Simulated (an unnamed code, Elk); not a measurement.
Na$_{2}$S: eigenvalues along the path

```
Na S
1.0
     0.00000    3.26300    3.26300
     3.26300    0.00000    3.26300
     3.26300    3.26300    0.00000
Na S
2 1
Direct
  0.25000 0.25000 0.25000
  0.75000 0.75000 0.75000
  0.00000 0.00000 0.00000
```

Atom numbers follow the list: Na1, Na2, S3.

The cell is COD entry 1011374, as deposited and not checked against the literature; nothing was relaxed.

The calculation used DFT, PBE, all-electron APW+lo, Dirac cores, scalar-relativistic bands (Elk 11.2.3 with local patches).

Settings: a Γ-centred 7×7×7 k mesh, Fermi–Dirac smearing of 0.0272 eV, R·Kmax = 8 on the mean sphere radius, lmax = 10, no spin polarisation; Elk's stock basis has no local orbital for empty d or f shells, so empty levels can lie too high; the unnamed code's LAPW agrees with Elk's plain run of this crystal within 0.15 eV in the gap (where the two part, Elk's levels and gaps are left out).

Path points, in fractions of the reciprocal vectors: Γ (0.000, 0.000, 0.000), X (0.500, 0.000, 0.500), U (0.625, 0.250, 0.625), K (0.375, 0.375, 0.750), L (0.500, 0.500, 0.500), W (0.500, 0.250, 0.750). Levels in eV from the valence-band top; bands 9 to 18, counted from the lowest band of the run. The gap is 2.52 eV, direct at Γ.

```
# k(1/Å) point b9 b10 b11 b12 b13 b14 b15 b16 b17 b18
0.000 Γ -10.15 0.00 0.00 0.00 2.52 7.78 7.78 7.78 9.45 9.45
0.046 - -10.15 -0.02 0.00 0.00 2.54 7.77 7.79 7.79 9.38 9.46
0.092 - -10.14 -0.07 -0.01 -0.01 2.62 7.72 7.81 7.81 9.19 9.48
0.138 - -10.13 -0.15 -0.03 -0.03 2.75 7.66 7.85 7.85 8.92 9.52
0.183 - -10.12 -0.25 -0.04 -0.04 2.91 7.57 7.91 7.91 8.62 9.58
0.229 - -10.11 -0.36 -0.07 -0.07 3.09 7.46 7.97 7.97 8.31 9.65
0.275 - -10.09 -0.48 -0.10 -0.10 3.29 7.34 8.01 8.06 8.06 9.73
0.321 - -10.07 -0.60 -0.13 -0.13 3.50 7.21 7.73 8.15 8.15 9.83
0.367 - -10.05 -0.71 -0.16 -0.16 3.70 7.08 7.48 8.26 8.26 9.95
0.413 - -10.03 -0.82 -0.19 -0.19 3.88 6.95 7.28 8.37 8.37 10.08
0.458 - -10.00 -0.93 -0.23 -0.23 4.04 6.82 7.14 8.50 8.50 10.23
0.504 - -9.98 -1.02 -0.26 -0.26 4.15 6.69 7.06 8.63 8.63 10.39
0.550 - -9.95 -1.11 -0.29 -0.29 4.21 6.58 7.07 8.78 8.78 10.56
0.596 - -9.93 -1.19 -0.33 -0.33 4.23 6.47 7.15 8.93 8.93 10.75
0.642 - -9.91 -1.26 -0.35 -0.35 4.20 6.37 7.30 9.08 9.08 10.95
0.688 - -9.89 -1.32 -0.38 -0.38 4.14 6.28 7.49 9.23 9.23 11.17
0.734 - -9.87 -1.36 -0.40 -0.40 4.07 6.20 7.71 9.38 9.38 11.39
0.779 - -9.85 -1.41 -0.42 -0.42 4.01 6.14 7.94 9.52 9.52 11.62
0.825 - -9.84 -1.44 -0.44 -0.44 3.95 6.09 8.16 9.64 9.64 11.85
0.871 - -9.83 -1.46 -0.45 -0.45 3.90 6.06 8.35 9.74 9.74 11.96
0.917 - -9.82 -1.47 -0.46 -0.46 3.87 6.04 8.47 9.81 9.81 11.84
0.963 X -9.82 -1.48 -0.46 -0.46 3.86 6.03 8.52 9.83 9.83 11.79
1.005 - -9.82 -1.47 -0.47 -0.46 3.87 6.04 8.50 9.79 9.80 11.84
1.048 - -9.82 -1.46 -0.50 -0.45 3.92 6.08 8.47 9.68 9.70 11.98
1.090 - -9.82 -1.44 -0.55 -0.44 3.98 6.13 8.41 9.52 9.56 12.09
1.133 - -9.82 -1.41 -0.61 -0.43 4.07 6.21 8.33 9.35 9.40 11.84
1.176 - -9.82 -1.38 -0.69 -0.42 4.17 6.29 8.24 9.19 9.22 11.58
1.218 - -9.82 -1.34 -0.77 -0.40 4.29 6.37 8.14 9.03 9.06 11.33
1.261 - -9.83 -1.29 -0.85 -0.38 4.42 6.43 8.03 8.85 8.97 11.07
1.303 U -9.83 -1.23 -0.93 -0.35 4.56 6.45 7.92 8.67 8.96 10.82
1.349 - -9.83 -1.21 -0.95 -0.35 4.62 6.46 7.86 8.51 9.09 10.76
1.394 - -9.83 -1.20 -0.96 -0.36 4.69 6.47 7.77 8.31 9.30 10.71
1.439 - -9.83 -1.19 -0.96 -0.38 4.78 6.49 7.64 8.16 9.51 10.69
1.485 - -9.83 -1.18 -0.94 -0.41 4.86 6.51 7.51 8.06 9.69 10.67
1.530 - -9.83 -1.18 -0.93 -0.43 4.93 6.52 7.40 7.99 9.82 10.67
1.575 - -9.83 -1.18 -0.91 -0.45 4.97 6.52 7.34 7.96 9.90 10.68
1.621 - -9.83 -1.18 -0.91 -0.45 4.97 6.52 7.34 7.96 9.90 10.68
1.666 - -9.83 -1.18 -0.93 -0.43 4.93 6.52 7.40 7.99 9.82 10.67
1.711 - -9.83 -1.18 -0.94 -0.41 4.86 6.51 7.51 8.06 9.69 10.67
1.757 - -9.83 -1.19 -0.96 -0.38 4.78 6.49 7.64 8.16 9.51 10.69
1.802 - -9.83 -1.20 -0.96 -0.36 4.69 6.47 7.77 8.31 9.30 10.71
1.847 - -9.83 -1.21 -0.95 -0.35 4.62 6.46 7.86 8.51 9.09 10.76
1.893 K -9.83 -1.23 -0.93 -0.35 4.56 6.45 7.92 8.67 8.96 10.82
1.939 - -9.83 -1.17 -1.02 -0.32 4.73 6.42 7.79 8.49 9.03 10.56
1.986 - -9.84 -1.10 -1.09 -0.30 4.90 6.34 7.68 8.33 9.20 10.30
2.032 - -9.85 -1.16 -1.02 -0.27 5.07 6.21 7.56 8.18 9.45 10.06
2.078 - -9.86 -1.21 -0.94 -0.23 5.25 6.04 7.46 8.06 9.77 9.83
2.125 - -9.87 -1.24 -0.86 -0.20 5.41 5.88 7.37 7.96 9.61 10.13
2.171 - -9.88 -1.26 -0.77 -0.18 5.45 5.84 7.30 7.88 9.40 10.52
2.218 - -9.90 -1.27 -0.69 -0.15 5.30 5.98 7.23 7.82 9.20 10.90
2.264 - -9.92 -1.25 -0.61 -0.12 5.10 6.18 7.19 7.79 9.02 11.21
2.311 - -9.94 -1.22 -0.53 -0.10 4.87 6.39 7.16 7.79 8.85 11.25
2.357 - -9.96 -1.16 -0.45 -0.08 4.65 6.62 7.15 7.81 8.69 10.93
2.403 - -9.98 -1.09 -0.38 -0.06 4.42 6.85 7.16 7.86 8.54 10.57
2.450 - -10.00 -1.01 -0.31 -0.04 4.19 7.07 7.19 7.94 8.41 10.23
2.496 - -10.03 -0.91 -0.25 -0.03 3.96 7.23 7.29 8.04 8.29 9.92
2.543 - -10.05 -0.80 -0.20 -0.02 3.73 7.29 7.49 8.17 8.18 9.67
2.589 - -10.07 -0.68 -0.15 -0.01 3.51 7.36 7.66 8.09 8.31 9.47
2.635 - -10.09 -0.55 -0.11 -0.01 3.30 7.44 7.78 8.01 8.48 9.35
2.682 - -10.11 -0.42 -0.08 -0.01 3.09 7.52 7.84 7.94 8.67 9.30
2.728 - -10.12 -0.29 -0.05 0.00 2.91 7.60 7.85 7.88 8.87 9.31
2.775 - -10.13 -0.18 -0.03 0.00 2.75 7.67 7.84 7.84 9.07 9.35
2.821 - -10.14 -0.08 -0.01 0.00 2.62 7.73 7.81 7.81 9.26 9.40
2.868 - -10.15 -0.02 0.00 0.00 2.54 7.77 7.79 7.79 9.40 9.44
2.914 Γ -10.15 0.00 0.00 0.00 2.52 7.78 7.78 7.78 9.45 9.45
2.958 - -10.15 -0.02 0.00 0.00 2.54 7.77 7.79 7.79 9.42 9.42
3.002 - -10.14 -0.08 0.00 0.00 2.61 7.74 7.81 7.81 9.34 9.34
3.046 - -10.14 -0.17 -0.01 -0.01 2.73 7.68 7.83 7.83 9.24 9.24
3.090 - -10.13 -0.28 -0.01 -0.01 2.87 7.62 7.86 7.86 9.13 9.13
3.133 - -10.11 -0.40 -0.02 -0.02 3.04 7.53 7.88 7.88 9.03 9.03
3.177 - -10.10 -0.54 -0.03 -0.03 3.22 7.44 7.89 7.89 8.98 8.98
3.221 - -10.08 -0.67 -0.04 -0.04 3.40 7.34 7.86 7.86 8.98 8.98
3.265 - -10.06 -0.81 -0.05 -0.05 3.59 7.24 7.81 7.81 9.04 9.04
3.309 - -10.04 -0.94 -0.06 -0.06 3.78 7.14 7.74 7.74 9.15 9.15
3.353 - -10.02 -1.06 -0.07 -0.07 3.96 7.04 7.66 7.66 9.30 9.30
3.397 - -10.00 -1.18 -0.08 -0.08 4.13 6.94 7.57 7.57 9.49 9.49
3.441 - -9.98 -1.29 -0.09 -0.09 4.28 6.85 7.49 7.49 9.70 9.70
3.484 - -9.96 -1.38 -0.10 -0.10 4.42 6.76 7.41 7.41 9.94 9.94
3.528 - -9.94 -1.46 -0.11 -0.11 4.54 6.68 7.34 7.34 10.20 10.20
3.572 - -9.93 -1.53 -0.12 -0.12 4.64 6.62 7.28 7.28 10.49 10.49
3.616 - -9.92 -1.58 -0.13 -0.13 4.72 6.56 7.24 7.24 10.78 10.78
3.660 - -9.91 -1.62 -0.13 -0.13 4.77 6.52 7.21 7.21 11.06 11.10
3.704 - -9.90 -1.64 -0.13 -0.13 4.81 6.50 7.19 7.19 11.20 11.42
3.748 L -9.90 -1.65 -0.13 -0.13 4.82 6.49 7.18 7.18 11.26 11.64
3.793 - -9.90 -1.64 -0.15 -0.14 4.84 6.44 7.19 7.21 11.25 11.54
3.839 - -9.90 -1.63 -0.18 -0.14 4.90 6.31 7.23 7.29 11.20 11.31
3.884 - -9.89 -1.61 -0.24 -0.15 5.00 6.15 7.30 7.37 11.04 11.10
3.929 - -9.89 -1.58 -0.31 -0.17 5.14 5.98 7.39 7.43 10.76 11.00
3.975 - -9.88 -1.54 -0.39 -0.19 5.29 5.81 7.47 7.50 10.48 10.91
4.020 - -9.87 -1.50 -0.49 -0.22 5.47 5.64 7.48 7.63 10.23 10.83
4.065 - -9.87 -1.45 -0.58 -0.25 5.48 5.66 7.48 7.78 10.00 10.77
4.111 - -9.86 -1.39 -0.67 -0.29 5.33 5.86 7.46 7.92 9.82 10.73
4.156 - -9.85 -1.33 -0.75 -0.34 5.20 6.06 7.42 8.01 9.72 10.71
4.202 - -9.84 -1.26 -0.83 -0.38 5.09 6.26 7.38 8.04 9.73 10.69
4.247 - -9.83 -1.20 -0.90 -0.44 5.00 6.47 7.35 7.98 9.86 10.68
4.292 - -9.83 -1.13 -0.95 -0.49 4.92 6.67 7.31 7.86 10.08 10.67
4.338 - -9.82 -1.08 -0.99 -0.53 4.87 6.88 7.29 7.69 10.34 10.67
4.383 - -9.82 -1.04 -1.01 -0.57 4.84 7.09 7.27 7.50 10.57 10.67
4.429 W -9.82 -1.02 -1.02 -0.58 4.83 7.26 7.26 7.33 10.67 10.67
4.472 - -9.82 -1.09 -0.95 -0.58 4.80 7.09 7.37 7.44 10.53 10.83
4.516 - -9.82 -1.16 -0.88 -0.57 4.72 6.92 7.51 7.61 10.40 10.99
4.560 - -9.82 -1.22 -0.81 -0.56 4.60 6.75 7.71 7.77 10.28 11.17
4.604 - -9.82 -1.28 -0.74 -0.55 4.47 6.60 7.93 7.97 10.17 11.36
4.647 - -9.82 -1.33 -0.67 -0.53 4.33 6.46 8.07 8.26 10.08 11.55
4.691 - -9.82 -1.37 -0.61 -0.51 4.20 6.33 8.20 8.58 10.01 11.76
4.735 - -9.82 -1.41 -0.56 -0.50 4.08 6.23 8.31 8.91 9.94 11.96
4.779 - -9.82 -1.44 -0.52 -0.48 3.99 6.14 8.40 9.23 9.89 11.99
4.822 - -9.82 -1.46 -0.49 -0.47 3.92 6.08 8.46 9.52 9.86 11.93
4.866 - -9.82 -1.47 -0.47 -0.46 3.88 6.04 8.50 9.74 9.84 11.84
4.910 X -9.82 -1.48 -0.46 -0.46 3.86 6.03 8.52 9.83 9.83 11.79
```

Wall times with 3 atoms in the input: unnamed code, 4.5 s on one thread (processor not recorded). The unnamed code was a development build.
